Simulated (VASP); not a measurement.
**VASP 6.6.1, PBE single-point calculation, PtSeS (strained database structure)**

INCAR

```
LREAL = .FALSE.
LCHARG = .FALSE.
PREC = Accurate
NBANDS = 18
GGA = PE
LWAVE = .FALSE.
EDIFF = 1E-7
NELM = 120
IBRION = -1
ISMEAR = -1
ISIF = 2
LASPH = .TRUE.
ENCUT = 520
SIGMA = 0.02
NSW = 0
```

KPOINTS

```
KPOINTS created by Atomic Simulation Environment
0
Gamma
12 12 6
0 0 0
```

KPOINTS_OPT

```
special points
9
Reciprocal
0.0000000000 0.0000000000 0.0000000000 1
0.5000000000 0.0000000000 0.0000000000 1
0.3333333333 0.3333333333 0.0000000000 1
0.0000000000 0.0000000000 0.5000000000 1
0.5000000000 0.0000000000 0.5000000000 1
0.3333333333 0.3333333333 0.5000000000 1
0.0000000000 0.2500000000 0.3333333333 1
0.0000000000 0.1432290000 0.0807290000 1
0.0000000000 0.2838540000 0.2890620000 1
```

POSCAR

```
Pt Se S
 1.0000000000000000
     3.7814038067676781    0.0000000000000000    0.0000000000000000
    -1.8907019033838390    3.2747917586279920    0.0000000000000000
     0.0000000000000000    0.0000000000000000    5.3701918292000004
 Pt  Se  S
   1   1   1
Cartesian
 -0.0000000000000001  2.1831945057519944  0.0373271380414165
  0.0000000000000000  0.0000000000000000  4.1500629302968193
  1.8907019033838384  1.0915972528759972  1.1828017608617651
```

VASP ran with the recommended PBE PAW datasets (22 valence electrons in the cell).

Command

```
mpirun -np 1 vasp_std
```

OSZICAR

```
N       E                     dE             d eps       ncg     rms          rms(c)
DAV:   1     0.106584347114E+03    0.10658E+03   -0.10078E+04  3600   0.107E+03
DAV:   2    -0.107034422221E+02   -0.11729E+03   -0.11364E+03  4432   0.206E+02
DAV:   3    -0.158255026365E+02   -0.51221E+01   -0.50865E+01  4522   0.441E+01
DAV:   4    -0.158746919123E+02   -0.49189E-01   -0.49163E-01  4548   0.472E+00
DAV:   5    -0.158755028249E+02   -0.81091E-03   -0.81085E-03  4630   0.596E-01    0.134E+01
DAV:   6    -0.150678356817E+02    0.80767E+00   -0.57407E+00  3734   0.226E+01    0.877E+00
DAV:   7    -0.147807816150E+02    0.28705E+00   -0.11887E+00  3700   0.105E+01    0.439E+00
DAV:   8    -0.147687391022E+02    0.12043E-01   -0.83531E-02  3982   0.180E+00    0.104E+00
DAV:   9    -0.147651038739E+02    0.36352E-02   -0.10819E-02  4444   0.100E+00    0.226E-01
DAV:  10    -0.147652611242E+02   -0.15725E-03   -0.15889E-03  4114   0.234E-01    0.860E-02
DAV:  11    -0.147653375675E+02   -0.76443E-04   -0.10656E-04  4438   0.636E-02    0.340E-02
DAV:  12    -0.147653441389E+02   -0.65714E-05   -0.89961E-06  4370   0.177E-02    0.127E-02
DAV:  13    -0.147653466670E+02   -0.25281E-05   -0.46912E-06  4222   0.130E-02    0.260E-03
DAV:  14    -0.147653468542E+02   -0.18725E-06   -0.41364E-07  4632   0.481E-03    0.124E-03
DAV:  15    -0.147653469812E+02   -0.12694E-06   -0.56976E-08  3340   0.184E-03    0.579E-04
DAV:  16    -0.147653470488E+02   -0.67618E-07   -0.12385E-08  2128   0.715E-04
   1 F= -.14765347E+02 E0= -.14765347E+02  d E =-.147487E-06
       N       E                     dE             ncg
DAV:   1     0.475447366529E+04   -0.34564E+04      324
DAV:   2     0.367775185966E+04   -0.10767E+04      386
DAV:   3     0.362804469265E+04   -0.49707E+02      408
DAV:   4     0.362756583250E+04   -0.47886E+00      390
DAV:   5     0.362755707063E+04   -0.87619E-02      420
DAV:   6     0.362755679167E+04   -0.27897E-03      398
DAV:   7     0.362755678011E+04   -0.11557E-04      410
DAV:   8     0.362755677956E+04   -0.54936E-06      398
DAV:   9     0.362755677953E+04   -0.26114E-07      304
```

From OUTCAR

```
k-points           NKPTS =    100   k-points in BZ     NKDIM =    100   number of bands    NBANDS=     18

   NELECT =      22.0000    total number of electrons

   dimension x,y,z NGX =    28 NGY =   28 NGZ =   40
   dimension x,y,z NGXF=    56 NGYF=   56 NGZF=   80

  energy-cutoff  :      520.00
  volume of cell :       66.50
      direct lattice vectors                 reciprocal lattice vectors
     3.781403807  0.000000000  0.000000000     0.264452053  0.152681464  0.000000000
    -1.890701903  3.274791759  0.000000000     0.000000000  0.305362928  0.000000000
     0.000000000  0.000000000  5.370191829     0.000000000  0.000000000  0.186213087

 k-points in reciprocal lattice and weights: KPOINTS created by Atomic Simulation Env
   0.00000000  0.00000000  0.00000000       0.001
   0.08333333 -0.00000000  0.00000000       0.007
   0.16666667  0.00000000  0.00000000       0.007
   0.25000000  0.00000000  0.00000000       0.007
   0.33333333 -0.00000000  0.00000000       0.007
   0.41666667  0.00000000  0.00000000       0.007
   0.50000000  0.00000000  0.00000000       0.003
   0.08333333  0.08333333  0.00000000       0.007
   ...

 E-fermi :   5.0506

 k-point     1 :       0.0000    0.0000    0.0000
  band No.  band energies     occupation
      1      -9.8710      2.00000
      2      -7.4275      2.00000
      3      -1.1805      2.00000
      4      -1.1805      2.00000
      5      -1.1352      2.00000
      6       1.3855      2.00000
      7       1.3855      2.00000
      8       3.0083      2.00000
      9       3.8234      2.00000
     10       3.8234      2.00000
     11       4.7803      2.00000
     12       6.7924      0.00000
     13       6.7924      0.00000
     14       9.0052      0.00000
     15       9.4530      0.00000
     16      12.3895      0.00000
     17      12.3895      0.00000
     18      15.4673      0.00000

 k-point     2 :       0.0833   -0.0000    0.0000
  band No.  band energies     occupation
      1      -9.7996      2.00000
      2      -7.4584      2.00000
      3      -1.1503      2.00000
      4      -1.1298      2.00000
      5      -1.0382      2.00000
      6       1.2788      2.00000
      7       1.3250      2.00000
      8       2.7681      2.00000
      9       3.7433      2.00000
     10       3.8096      2.00000
     11       4.8181      1.99998
     12       6.4523      0.00000
     13       6.7380      0.00000
     14       9.3606      0.00000
     15       9.9006      0.00000
     16      12.0796      0.00000
     17      12.6432      0.00000
     18      15.3822      0.00000

 k-point     3 :       0.1667    0.0000    0.0000
  band No.  band energies     occupation
      1      -9.5942      2.00000
      2      -7.5431      2.00000
      3      -1.0293      2.00000
      4      -0.9885      2.00000
      5      -0.7965      2.00000
      6       0.8990      2.00000
      7       1.1906      2.00000
      8       2.2983      2.00000
      9       3.5813      2.00000
     10       3.6957      2.00000
     11       4.7155      2.00000
     12       5.9912      0.00000
     13       6.6714      0.00000
     14      10.0608      0.00000
     15      10.5030      0.00000
     16      11.9868      0.00000
     17      13.2613      0.00000
     18      14.5007      0.00000

 k-point     4 :       0.2500    0.0000    0.0000
  band No.  band energies     occupation
      1      -9.2822      2.00000
      2      -7.6624      2.00000
      3      -0.8916      2.00000
      4      -0.7926      2.00000
      5      -0.4463      2.00000
      6       0.3014      2.00000
      7       1.0853      2.00000
      8       2.0095      2.00000
      9       3.3055      2.00000
     10       3.3841      2.00000
     11       4.1768      2.00000
     12       5.9402      0.00000
     13       6.7231      0.00000
     14       9.8843      0.00000
     15      11.2502      0.00000
     16      12.7738      0.00000
     17      13.6287      0.00000
     18      13.6656      0.00000

 k-point     5 :       0.3333   -0.0000    0.0000
  band No.  band energies     occupation
      1      -8.9153      2.00000
      2      -7.7955      2.00000
      3      -1.1024      2.00000
      4      -0.6079      2.00000
      5      -0.1369      2.00000
      6       0.2124      2.00000
      7       1.1182      2.00000
      8       1.9099      2.00000
      9       2.8349      2.00000
     10       2.9007      2.00000
     11       3.5219      2.00000
     12       6.0144      0.00000
     13       6.8726      0.00000
     14       9.5946      0.00000
     15      11.5375      0.00000
     16      12.9546      0.00000
     17      13.4102      0.00000
     18      13.6845      0.00000

 k-point     6 :       0.4167    0.0000    0.0000
  band No.  band energies     occupation
      1      -8.5760      2.00000
      2      -7.9291      2.00000
      3      -1.5747      2.00000
      4      -0.4972      2.00000
      5       0.1448      2.00000
      6       0.6499      2.00000
      7       1.3589      2.00000
      8       1.9117      2.00000
      9       2.3206      2.00000
     10       2.3454      2.00000
     11       2.9037      2.00000
     12       6.0567      0.00000
     13       7.0160      0.00000
     14       9.5269      0.00000
     15      11.2016      0.00000
     16      12.8262      0.00000
     17      13.1082      0.00000
     18      14.5259      0.00000

 k-point     7 :       0.5000    0.0000    0.0000
  band No.  band energies     occupation
      1      -8.4079      2.00000
      2      -8.0126      2.00000
      3      -1.7775      2.00000
      4      -0.4653      2.00000
      5       0.3098      2.00000
      6       0.9011      2.00000
      7       1.7120      2.00000
      8       1.8692      2.00000
      9       1.8855      2.00000
     10       2.2287      2.00000
     11       2.4958      2.00000
     12       6.0712      0.00000
     13       7.0729      0.00000
     14       9.5359      0.00000
     15      11.0217      0.00000
     16      12.7722      0.00000
     17      12.9951      0.00000
     18      15.0230      0.00000

 k-point     8 :       0.0833    0.0833    0.0000
  band No.  band energies     occupation
      1      -9.6612      2.00000
      2      -7.5160      2.00000
      3      -1.0667      2.00000
      4      -1.0326      2.00000
      5      -0.8780      2.00000
      6       1.1273      2.00000
      7       1.1319      2.00000
      8       2.4130      2.00000
      9       3.6294      2.00000
     10       3.7314      2.00000
     11       4.8149      1.99998
     12       6.1822      0.00000
     13       6.5394      0.00000
     14       9.9165      0.00000
     15      10.5131      0.00000
     16      11.6902      0.00000
     17      13.1753      0.00000
     18      14.7646      0.00000

 k-point     9 :       0.1667    0.0833    0.0000
  band No.  band energies     occupation
      1      -9.4021      2.00000
      2      -7.6168      2.00000
      3      -0.9071      2.00000
      4      -0.8621      2.00000
      5      -0.6059      2.00000
      6       0.6165      2.00000
      7       0.9795      2.00000
      8       2.0732      2.00000
      9       3.4171      2.00000
     10       3.4657      2.00000
     11       4.5942      2.00000
     12       6.0058      0.00000
     13       6.4239      0.00000
     14      10.2610      0.00000
     15      11.0873      0.00000
     16      12.0001      0.00000
     17      13.8224      0.00000
     18      13.9579      0.00000

 k-point    10 :       0.2500    0.0833    0.0000
  band No.  band energies     occupation
      1      -9.0614      2.00000
      2      -7.7392      2.00000
      3      -0.8569      2.00000
      4      -0.7018      2.00000
      5      -0.2966      2.00000
      6       0.1843      2.00000
      7       0.9311      2.00000
      8       1.9188      2.00000
      9       2.9858      2.00000
     10       3.0907      2.00000
     11       4.0938      2.00000
     12       5.9454      0.00000
     13       6.5640      0.00000
     14       9.9005      0.00000
     15      11.7955      0.00000
     16      12.5515      0.00000
     17      13.2133      0.00000
     18      14.1199      0.00000

 k-point    11 :       0.3333    0.0833    0.0000
  band No.  band energies     occupation
      1      -8.7059      2.00000
      2      -7.8655      2.00000
      3      -1.2998      2.00000
      4      -0.5658      2.00000
      5       0.0106      2.00000
      6       0.4063      2.00000
      7       1.0473      2.00000
      8       1.8810      2.00000
      9       2.4497      2.00000
     10       2.6384      2.00000
     11       3.5145      2.00000
     12       5.9656      0.00000
     13       6.7002      0.00000
     14       9.6788      0.00000
     15      11.7617      0.00000
     16      12.4735      0.00000
     17      13.4416      0.00000
     18      14.1240      0.00000

 ...

  Total       -1.9404521     -1.9404521      0.1261768     -0.0000000     -0.0000000      0.0000000
  in kB      -46.7505763    -46.7505763      3.0399301     -0.0000000     -0.0000000      0.0000000
  external PRESSURE =     -30.1537408 kB  Pullay stress =       0.0000000 kB

 POSITION                                       TOTAL-FORCE (eV/Angst)
 -----------------------------------------------------------------------------------
      0.00000      2.18319      0.03733        -0.000000      0.000000      0.096326
      0.00000      0.00000      4.15006         0.000000     -0.000000     -0.070032
      1.89070      1.09160      1.18280        -0.000000      0.000000     -0.026294
 -----------------------------------------------------------------------------------
    total drift:                               -0.000000     -0.000000     -0.000088

  FREE ENERGIE OF THE ION-ELECTRON SYSTEM (eV)
  ---------------------------------------------------
  free  energy   TOTEN  =       -14.7653470488 eV

  energy  without entropy=      -14.7653469013  energy(sigma->0) =      -14.76534698
```

```yaml
gap_between_bands_v_and_c: 0.29 eV
least_direct_gap: 0.60 eV
pressure: -3.0 GPa
largest_force: 0.10 eV/Å
```

Band v is the last that the valence electrons fill when counted band by band, and c is the next.

The run took about 99 s on one core of a shared host (Intel Xeon Platinum 8488C) and held 0.34 GiB at most.
